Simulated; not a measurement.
**SrFe2As2**

The computed numbers are results of PBE with spin–orbit coupling (two-component spinors) in a plane-wave PAW code at 420 eV, 8×8×8 k-mesh, Gaussian smearing of 0.05 eV. The datasets are the program's generated set soft_2.

```yaml
crystal:
  lattice:
    - [0.00000, 2.79963, 5.82264]
    - [2.79963, 0.00000, 5.82264]
    - [2.79963, 2.79963, 0.00000]
  atoms:
    - { symbol: Sr, position: [0.00000, 0.00000, 0.00000] }
    - { symbol: Fe, position: [0.75000, 0.75000, 0.75000] }
    - { symbol: Fe, position: [0.25000, 0.25000, 0.25000] }
    - { symbol: As, position: [0.35288, 0.35288, 0.64712] }
    - { symbol: As, position: [0.64712, 0.64712, 0.35288] }
```

The chain of runs began from a cell as deposited in COD, expanded in volume. The relaxation changed the space group from Fmmm to I4/mmm (read at 0.02 Å), so the results may not describe the measured structure. The database's entry of this formula in the relaxed cell's space group, I4/mmm, not the entry of the start, has axes of 3.924 × 3.924 × 12.364 Å and 19.04 Å³/atom (2008), the relaxed one 3.959 × 3.959 × 11.645 Å and 18.26.

Magnetic state: non-magnetic, site spin moments none.

The run above is the reference. The same cell was run again with other input settings; several of them aren't fit for production, so the rows show the settings' effect and aren't properties of the material.

| keys changed | outcome | ΔE (meV/atom) | P (GPa) | gap on the mesh (eV) | cell moment (μB) | largest force component (eV/Å) | SCF iterations | rough core-seconds | new warnings |
| --- | --- | --- | --- | --- | --- | --- | --- | --- | --- |
| none (reference) | converged | 0.0 | 0.0 | metal | 0.00 | 0.001 | – | – | – |

ΔE is the energy with the smearing extrapolated to zero. It is left out where the change alters the Hamiltonian or the spin treatment. The varied runs start from atomic densities (corrected by the program's trained start where that serves), with the default search for lower states unless a row changes it.

Problem. What happens with these changes: scf.n_extra_bands: 8; basis.ecutwfc: 420 → "550 eV"; scf.occupations.method: "gaussian" → "fermi_dirac"; scf.occupations.width: 0.05 → 0.1?

Solution. outcome converged, ΔE (meV/atom) -1.1, P (GPa) 0.1, gap on the mesh (eV) metal, cell moment (μB) 0.00, largest force component (eV/Å) 0.062, SCF iterations 23, rough core-seconds 700.

Problem. What happens with these changes: scf.occupations.method: "gaussian" → "fermi_dirac"; scf.occupations.width: 0.05 → 0.001; hamiltonian.xc: "pbe" → "lda"; scf.mixing.preconditioner: "kerker_dos"?

Solution. outcome converged, P (GPa) -8.0, gap on the mesh (eV) metal, cell moment (μB) 0.08, largest force component (eV/Å) 0.577, SCF iterations 32, rough core-seconds 600.

1 further run (cut off, refused for memory, with changed atoms or starts, or in doubt) is left out.

Of the reference: The starting moments died out; a magnetic state reached from other starts isn't excluded.
